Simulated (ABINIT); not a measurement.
TiPd:

```
CELL_PARAMETERS angstrom
3.18000 0.00000 0.00000
0.00000 3.18000 0.00000
0.00000 0.00000 3.18000
ATOMIC_POSITIONS crystal
Pd 0.00000 0.00000 0.00000
Ti 0.50000 0.50000 0.50000
```

Base run:

- Program: ABINIT 10.8.3 (patched build)
- Functional: revPBE
- Potentials or basis: JTH PAW PBE v2.0
- Cutoff: 599 eV
- k mesh: 8 × 8 × 8
- Occupations: fermi-dirac, width 0.05 eV
- Spin: no spin polarisation

Its results: band gap on the k mesh none (metal or under the smearing width); pressure 2.4 GPa.

Task: After a change of settings the same cell gave: band gap on the k mesh none (metal or under the smearing width); pressure 6.0 GPa. Which change was it?
A. functional from revPBE to LDA; potentials or basis from JTH PAW PBE v2.0 to PseudoDojo NC SR LDA v0.4.1 standard; cutoff from 599 eV to 1143 eV
B. functional from revPBE to rPW86PBE
C. functional from revPBE to PBEsol; potentials or basis from JTH PAW PBE v2.0 to PseudoDojo NC SR PBEsol v0.4 stringent; cutoff from 599 eV to 1143 eV
D. functional from revPBE to PBEsol; potentials or basis from JTH PAW PBE v2.0 to PseudoDojo NC SR PBEsol v0.4.1 standard; cutoff from 599 eV to 1143 eV

Result: B.

Caveats: the PAW data sets were made with another functional, which shifts forces and pressure a little.

Runs at the PBE level aren't shown here.

Wall-clock times with 2 atoms in the input: revPBE band structure, 77 s; rPW86PBE band structure, 1.8 min; PBEsol band structure (2 runs), 1.9 min each; LDA band structure (2 runs), 2.1 min each. They ran on one thread of Arm Neoverse V1. Launch command: `abinit run.abi > log 2>&1`. Each time covers all that its run computed. The hosts were shared, so the times are rough.
